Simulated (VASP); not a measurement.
BiClO:

```xyz
6
Lattice="3.8855 0.0000 0.0000 0.0000 3.8855 0.0000 0.0000 0.0000 7.3489" Properties=species:S:1:pos:R:3 pbc="T T T"
Bi    0.0000    1.9428    4.9308
Bi    1.9428    0.0000    2.4181
Cl    1.9428    0.0000    6.2671
Cl    0.0000    1.9428    1.0818
O     1.9428    1.9428    3.6745
O     0.0000    0.0000    3.6745
```

```yaml
Program: VASP 6.6.1
Task: relaxation of cell and atoms
Functional: PBEsol
Dispersion: D3
Potentials_or_basis: VASP PAW PBE potentials, release 64 (Bi_d, Cl, O)
Cutoff: 600 eV
k_mesh: 7 × 7 × 4
Occupations: fermi-dirac, width 0.05 eV
Spin: no spin polarisation
```

At the start: pressure -1.3 GPa; volume 18.49 Å³/atom.

Q: How do energy, volume and symmetry change on relaxing?

A: Over 13 steps the energy falls by 2.5 meV/atom and the volume is 18.00 Å³/atom (-2.7 %); space group P4/nmm (No. 129, to 0.05 Å).

Step by step:
```tsv
step	energy change (eV)	largest force (eV/Å)	pressure (GPa)	volume (Å³)
1	0.0000	0.1674	-1.25	110.95
2	-0.0084	0.2536	0.64	108.64
3	-0.0089	0.2405	0.25	109.08
4	-0.0120	0.0366	-0.06	108.88
5	-0.0120	0.0356	-0.04	108.88
6	-0.0128	0.0380	-0.05	108.80
7	-0.0141	0.0432	-0.10	108.53
8	-0.0142	0.0456	-0.11	108.44
9	-0.0146	0.0390	0.17	108.02
10	-0.0146	0.0370	0.15	108.00
11	-0.0150	0.0226	0.04	108.01
12	-0.0150	0.0224	-0.02	108.01
13	-0.0151	0.0034	0.00	107.99
```

Final structure:
```cif
data_structure
_symmetry_space_group_name_H-M 'P 1'
_symmetry_Int_Tables_number 1
_cell_length_a 3.8718
_cell_length_b 3.8718
_cell_length_c 7.2038
_cell_angle_alpha 90.000
_cell_angle_beta 90.000
_cell_angle_gamma 90.000
_cell_volume 107.99
loop_
_atom_site_label
_atom_site_type_symbol
_atom_site_fract_x
_atom_site_fract_y
_atom_site_fract_z
_atom_site_occupancy
Bi1 Bi 0.00000 0.50000 0.67539 1
Bi2 Bi 0.50000 0.00000 0.32461 1
Cl1 Cl 0.50000 0.00000 0.85508 1
Cl2 Cl 0.00000 0.50000 0.14492 1
O1 O 0.50000 0.50000 0.50000 1
O2 O 0.00000 0.00000 0.50000 1
```

The cell as given is a measured one (18.49 Å³/atom); PBEsol+D3 puts the equilibrium volume -2.7 % from it, thermal expansion not counted.

Caveat: the PAW data sets were made with another functional, which shifts forces and pressure a little.

Cost: the PBEsol+D3 cell relaxation behind this (6 atoms in its input) took 9.1 min of wall time on one MPI rank of Intel Xeon Platinum 8488C (Sapphire Rapids). Launch command: `mpirun -np 1 vasp_std > vasp.out`. The host was shared, so the time is rough.
